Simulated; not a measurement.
## How the field gradients follow the size of the cell in Ca2MgWO6

Reference cell: a COD entry whose atoms were relaxed with PBE, the cell held.

Space group P2_1/c (No. 14); a = 5.4199, b = 5.5479, c = 9.4211 Å, β = 125.03°.

| site | Wyckoff | site symmetry | x | y | z |
| --- | --- | --- | --- | --- | --- |
| Ca | 4e | 1 | 0.7640 | 0.9496 | 0.7523 |
| Mg | 2c | -1 | 0.0000 | 0.5000 | 0.0000 |
| W | 2b | -1 | 0.5000 | 0.0000 | 0.0000 |
| O9 | 4e | 1 | 0.1682 | 0.1958 | 0.9550 |
| O13 | 4e | 1 | 0.2575 | 0.7149 | 0.9494 |
| O17 | 4e | 1 | 0.6493 | 0.9717 | 0.2407 |

One atom of each set is listed.

Method: Kohn–Sham DFT, PBE, plane waves and PAW, scalar-relativistic, 420 eV cutoff, Γ-centred 5×4×3 k-points, Fermi–Dirac smearing 0.02 eV.

The cell is scaled uniformly, and the ions keep their fractional positions. Five of the sites with a gradient are followed.

```
V/V₀   Ca V_zz (η)   Mg V_zz (η)    W V_zz (η)   O9 V_zz (η)  O13 V_zz (η)
0.97  -2.25 (0.17)  -0.23 (0.84)  -3.20 (0.71)  -1.18 (0.40)  -1.34 (0.28)
0.99             ?             ?             ?             ?             ?
1.00  -2.15 (0.17)  -0.23 (0.81)  -3.10 (0.68)  -1.29 (0.37)  -1.46 (0.46)
1.04  -2.03 (0.16)  -0.22 (0.78)  -3.00 (0.64)  -1.44 (0.66)  -1.62 (0.76)
1.06  -1.98 (0.16)  -0.22 (0.77)  -2.94 (0.63)  -1.51 (0.81)  -1.70 (0.90)
```

(1) Fill in the row for V/V₀ = 0.99 (V_zz in 10²¹ V/m²).

Without spin–orbit coupling the gradients at and beside W can be off by some per cent, at some sites by more.

Answers

(1) Ca: -2.19 (0.17), Mg: -0.23 (0.83), W: -3.13 (0.69), O9: -1.26 (0.33), O13: -1.42 (0.38). Worked for W: a power law through the other 4 rows, |V_zz| = 3.11 × (V/V₀)^-0.93, gives 3.14 at V/V₀ = 0.99, against 3.13 from the run (+0.0 %). Logarithmic slopes d ln|V_zz|/d ln V over the series: Ca -1.5, Mg -0.9, W -0.9, O9 2.7, O13 2.6. Point charges on a uniformly scaled lattice would give −1; charge that moves in the bonds makes the difference.

The atoms aren't relaxed in the scaled cells (forces up to 0.75 eV/Å): every bond scales with the cell, where a real crystal would keep its stiff bonds nearly fixed.

Run times: 5 timed runs behind this (inputs of 20 atoms) took 70 s to 4.1 min of wall time each (median 77 s), on one thread of AMD EPYC 7R43 (Zen 3). Launch command: `dft run input.yaml --threads 1 --pin off --max-ram 3072MiB --backend cpu --events-out ev --progress --plain --runs-dir out`. The hosts were shared, so the times are rough. The program was a development build.
